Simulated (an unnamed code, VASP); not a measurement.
# Two plane-wave programs on EuS

```
Eu S
1.0
     0.00000    2.97850    2.97850
     2.97850    0.00000    2.97850
     2.97850    2.97850    0.00000
Eu S
1 1
Direct
  0.00000 0.00000 0.00000
  0.50000 0.50000 0.50000
```

Alike in both runs: task relaxation of cell and atoms; functional RPBE; k mesh 8 × 8 × 8; occupations fermi-dirac, width 0.05 eV; collinear spin, ferromagnetic start.

|  | VASP | unnamed code |
| --- | --- | --- |
| version | VASP 6.6.1 | unnamed code |
| potentials or method | VASP PAW PBE potentials, release 64 (Eu, S) | unnamed-code PAW |
| plane-wave cutoff (eV) | 600 | 420 |
| valence electrons in the cell | 23 | 23 |

|  | VASP | unnamed code | unnamed code less VASP |
| --- | --- | --- | --- |
| gap on the k mesh at the Fermi level, each at its own relaxed structure (eV) | none | none | - |
| net moment per atom (μB) | 3.49 | 3.50 | +0.001 |
| size of the moment on the site where the two differ most (μB) | 6.59 | 6.77 | +0.177 |
| relaxed volume (Å³/atom) | 26.13 | 26.27 | +0.137 |
| relaxed cell length with the largest relative difference (Å) | 4.197 | 4.204 | +0.0073 |

Site moments also hang on the region over which each program counts them. A gap of «none» marks a metal or a gap that the smearing closes.

Caveats: spin-orbit coupling is left out, which moves the levels of the heavy elements; a cell with one magnetic atom can't hold antiferromagnetic order, which such compounds often take; without U or exact exchange the f levels are misplaced, which can close gaps and shift moments and volumes; the PAW data sets were made with another functional, which shifts forces and pressure a little (VASP); the plane-wave basis is chosen anew once the cell has moved, so the energies of steps on either side of that aren't comparable (unnamed code); the PAW data sets come from PBE, with cores solved anew for the run's functional, which leaves a small shift of forces and pressure (unnamed code). The state reached can hang on the start; a lower one may exist. With open d or f shells a metallic result of RPBE can be an artefact of self-interaction; +U or a hybrid may open a gap.

Time and hardware:

|  | VASP | unnamed code |
| --- | --- | --- |
| wall time | not given | 6.2 s |
| run on | 1 core | 2 threads |
| processor | AMD EPYC 9R45 (Zen 5) | Intel Xeon Platinum 8488C (Sapphire Rapids) |
| launch command | `mpirun -np 1 vasp_std > vasp.out` | `dft run input.yaml --threads 2 --pin off --max-ram 5632MiB --backend cpu --events-out ev --progress --plain --runs-dir out` |

Each run was timed once on a host shared with other jobs, which can slow it. The unnamed code's time covers its whole relaxation, of 3 steps. The unnamed code was a development build. These times show the scale of the cost.
